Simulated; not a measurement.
Field gradients at the nuclei in Sr3ScB3O9

The cell is a Materials Project structure (computed, not necessarily an observed phase).

Space group R-3:H (No. 148); a = 12.1252, c = 9.2077 Å, γ = 120.00°.

| site | Wyckoff | site symmetry | x | y | z |
| --- | --- | --- | --- | --- | --- |
| Sr | 18f | 1 | 0.1956 | 0.9025 | 0.6422 |
| Sc7 | 3a | -3. | 0.0000 | 0.0000 | 0.0000 |
| Sc8 | 3b | -3. | 0.0000 | 0.0000 | 0.5000 |
| B | 18f | 1 | 0.9428 | 0.8066 | 0.7664 |
| O15 | 18f | 1 | 0.2998 | 0.7881 | 0.5268 |
| O17 | 18f | 1 | 0.0747 | 0.6726 | 0.4810 |
| O23 | 18f | 1 | 0.8882 | 0.0533 | 0.6198 |

One atom of each set is listed; the run and its k-mesh use a cell of 32 atoms with edges of 7.64, 7.64, 7.64 Å.

All values are calculated (DFT, r2SCAN, plane waves and PAW, scalar-relativistic, 500 eV cutoff, Γ-centred 4×4×4 k-points, Fermi–Dirac smearing 0.02 eV), not measured.

V_zz is the principal component of the electric field gradient with the largest magnitude, η = (V_xx − V_yy)/V_zz and C_Q = eQV_zz/h.

⁸⁷Sr: I = 9/2, Q = 305.0 mb; Sc-45: I = 7/2, Q = -220.0 mb; ¹⁰B: I = 3, Q = 84.59 mb; 17O: I = 5/2, Q = -25.58 mb. Q values from Pyykkö, Mol. Phys. 116, 1328 (2018).

Problem. Which values are expected at the nuclei?

Solution. 

```tsv
site	atoms	first shell	V_xx, V_yy, V_zz (10²¹ V/m²)	η	C_Q (MHz)
Sr	6	9 O at 2.51–2.83 Å	1.08, 3.34, -4.42	0.51	-32.6
Sc7	1	6 O at 2.14 Å	0.63, 0.63, -1.27	0.00	6.75
Sc8	1	6 O at 2.09 Å	-0.59, -0.59, 1.19	0.00	-6.31
B	6	3 O at 1.36–1.39 Å	-1.12, -1.58, 2.70	0.17	5.52
O15	6	1 B at 1.39 Å, 1 Sc at 2.14 Å, angle 114°; also 2 Sr at 2.53–2.75 Å	0.72, 5.27, -5.99	0.76	3.70
O17	6	1 B at 1.36 Å; also 4 Sr at 2.51–2.83 Å	1.70, 4.54, -6.24	0.46	3.86
O23	6	1 B at 1.39 Å, 1 Sc at 2.09 Å, angle 135°; also 3 Sr at 2.71–2.77 Å	0.63, 5.03, -5.66	0.78	3.50
```

An axis of threefold or higher order runs through Sc7 and Sc8, so V_zz lies along it and η is zero. At B V_zz stands upright on the plane through its three neighbours (within 1°).

Without spin–orbit coupling (the program notes it for Sr) the gradients can shift by some per cent, and by up to a factor of two, as the program warns.

The run took 3.4 min of wall time (3.4 min of CPU time) and 1.9 GiB at its peak, on 1 thread of Arm Neoverse V1 (aarch64; 8 cores open to the job, memory cap 2.5 GiB, no GPU), a shared host with a load of 0.5 a core.
